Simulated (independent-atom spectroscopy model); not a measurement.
**X-ray optical constants of TbCuGe**

Material: TbCuGe, density 8.601 g/cm³ (from a DFT-relaxed cell). Computed refractive index n = 1 − δ + iβ (Henke tables, independent atoms, no near-edge structure). The attenuation length counts photoabsorption alone, and no critical angle is given where β exceeds 0.3 δ.

| hν (eV) | δ | β | attenuation length (μm) | critical angle (°) |
| --- | --- | --- | --- | --- |
| 91.84 | 2.759e-02 | 3.790e-02 | 0.0283 | – |
| 341 | 7.014e-03 | 3.719e-03 | 0.0778 | – |
| 1740 | 4.208e-04 | 1.937e-04 | 0.293 | – |
| 2490 | 2.340e-04 | 6.034e-05 | 0.657 | 1.24 |
| 2984.3 | 1.653e-04 | 3.199e-05 | 1.03 | 1.04 |
| 5414.7 | 4.948e-05 | 3.837e-06 | 4.75 | 0.570 |
| 6950 | 2.906e-05 | 1.560e-06 | 9.10 | 0.437 |
| 18300 | 4.571e-06 | 2.440e-07 | 22.1 | 0.173 |
| 22162.9 | 3.115e-06 | 1.188e-07 | 37.5 | 0.143 |

The total electron density is 2.21 per Å³.
